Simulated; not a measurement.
Runs of the program on Si. Symmetry: I4/mmm, No. 139, tetragonal system. The conventional cell has a = 3.254 Å, b = 3.254 Å, c = 2.641 Å, α = 90.00°, β = 90.00°, γ = 90.00°. Si (site symmetry 4/mmm) is surrounded by 10 Si at 2.64 to 2.65 Å. This isn't the form of Si at room conditions, which is diamond.

```csv
task,level,potentials or basis,spin,k mesh,cutoff (eV),smearing,share of exact exchange,screening of exact exchange,basis error allowed,mesh quality,gap on the mesh (eV),V0 of scaled cells (Å³/atom),B0 (GPa)
equation of state,LDA+D3(BJ),"all-electron LAPW, scalar-relativistic","non-collinear, ferromagnetic start",10 × 10 × 10,-,tetrahedron,-,-,0.001 eV/atom,not flagged,-,(a),110
single point,LDA,"all-electron LAPW, scalar-relativistic",off,13 × 13 × 13,154,gaussian 0.05 eV,-,-,0.001 eV/atom,not flagged,none,-,-
single point,"HSE(alpha, omega)",all-electron PAW datasets made for the crystal,off,7 × 7 × 7,200,fermi-dirac 0.05 eV,0.25,0.6 1/A,-,coarse,none,-,-
single point,"HSE(alpha, omega)",all-electron PAW datasets made for the crystal,off,7 × 7 × 7,200,fermi-dirac 0.05 eV,0.25,0.4 1/A,-,coarse,none,-,-
equation of state,r2SCAN,"all-electron LAPW, scalar-relativistic",off,13 × 13 × 13,-,fermi-dirac 0.05 eV,-,-,0.001 eV/atom,not flagged,-,13.96,94
```

Alike in all rows: cell as given.

Task: Estimate the missing entries.

Result: (a) 13.24.

Caveats: some runs use coarse meshes; the cell was scaled at fixed shape and fractional positions, which overstates the stiffness of a crystal with free parameters, most of all of layers and chains (some runs); the k mesh is thin for a metal, which can move the energy by tens of meV per atom (some runs); the program warned that the printed levels may be off, so bands, gaps and densities of states are rough (some runs); the program listed the state as in doubt (some runs).

A k mesh can miss the band edges.

A gap of «none» marks a metal or a gap under the smearing width.

Not every run made on this cell is shown here.

Wall-clock times: LDA single point, 8.2 s; HSE(alpha single point (2 runs), 16 s each; r2SCAN equation of state, 70 s; LDA+D3(BJ) equation of state, 3.3 min. They ran on one thread of various Arm Neoverse and Intel Xeon processors. This isn't a like-for-like benchmark. The hosts were shared, so the times are rough. The program was a development build.
